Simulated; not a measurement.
A 16-atom cell of In3Ru (P4_2/mnm) from a materials database, relaxed with r2SCAN. The symmetry is P4_2/mnm (No. 136, tetragonal); a = 7.022 Å, c = 7.299 Å in the conventional setting, 22.49 Å³ an atom. In has 3 Ru at 2.69–2.78 Å and 3 In at 3.08–3.17 Å; In has 2 Ru at 2.65 Å and 4 In at 3.17 Å; Ru has 8 In at 2.65–2.78 Å.

```yaml
crystal:
  lattice:
    - [7.02186, 0.00000, 0.00000]
    - [0.00000, 7.02186, 0.00000]
    - [0.00000, 0.00000, 7.29889]
  atoms:
    - { symbol: In, position: [0.15521, 0.15521, 0.26359] }
    - { symbol: In, position: [0.65521, 0.34479, 0.76359] }
    - { symbol: In, position: [0.15521, 0.15521, 0.73641] }
    - { symbol: In, position: [0.84479, 0.84479, 0.73641] }
    - { symbol: In, position: [0.65521, 0.34479, 0.23641] }
    - { symbol: In, position: [0.50000, 0.00000, 0.00000] }
    - { symbol: In, position: [0.00000, 0.50000, 0.00000] }
    - { symbol: In, position: [0.34479, 0.65521, 0.76359] }
    - { symbol: In, position: [0.34479, 0.65521, 0.23641] }
    - { symbol: In, position: [0.84479, 0.84479, 0.26359] }
    - { symbol: In, position: [0.50000, 0.00000, 0.50000] }
    - { symbol: In, position: [0.00000, 0.50000, 0.50000] }
    - { symbol: Ru, position: [0.65598, 0.65598, 0.00000] }
    - { symbol: Ru, position: [0.15598, 0.84402, 0.50000] }
    - { symbol: Ru, position: [0.84402, 0.15598, 0.50000] }
    - { symbol: Ru, position: [0.34402, 0.34402, 0.00000] }
```

The questions ask for values computed with a plane-wave code on this geometry. Calculated for a static, non-magnetic cell.

Given (4×4×4 mesh): PBE gives an indirect gap of 0.24 eV, from A–Z (0.10 of the way from A) to Γ–Z (0.80 of the way from Γ); the least direct gap is 0.60 eV at M–Γ (0.20 of the way from M).

Q: How does the gap change from PBE to r2SCAN (4×4×4)?

A: r2SCAN gives an indirect gap of 0.38 eV, from A–Z (0.12 of the way from A) to Γ–Z (0.77 of the way from Γ); the least direct gap is 0.77 eV at M–Γ (0.20 of the way from M). The gap differs by +0.14 eV from PBE's.

Q: What does HSE06 give for the gap (2×2×2 mesh)?

A: With HSE06 the valence top lies at A–Z (0.12 of the way from A) and the conduction bottom at Γ–Z (0.77 of the way from Γ), 0.57 eV higher; the smallest vertical gap, at M–Γ (0.20 of the way from M), is 1.10 eV. The gap differs by +0.33 eV from PBE's.

Q: What do these levels agree on?

A: r2SCAN covers 43 % of the step from PBE to HSE06. Among these functionals the gap stays indirect.

Where an edge lies off the special points, it is a point of the mesh or the k point where a search put PBE's edge or least direct gap, reused for the other functionals, whose own edges may lie a little apart; PBE's own value is read along its path and can be a few hundredths of an eV high.

The meshes of the hybrids are coarse, so their gaps aren't converged to the digits shown.

Run times: 7 timed runs behind this (inputs of 16 atoms) took 12 s to 2.1 min of wall time each (median 22 s), on one NVIDIA H100 GPU, with 2 threads of AMD EPYC 7R13 (Zen 3). Of these: PBE band structure, 12 s; PBE relaxation, 15 s; r2SCAN relaxation, 17 s; r2SCAN single point, 25 s; HSE06 single point, 2.1 min. The times give a sense of scale, and aren't a controlled comparison. The hosts were shared, so the times are rough. The program was a development build.
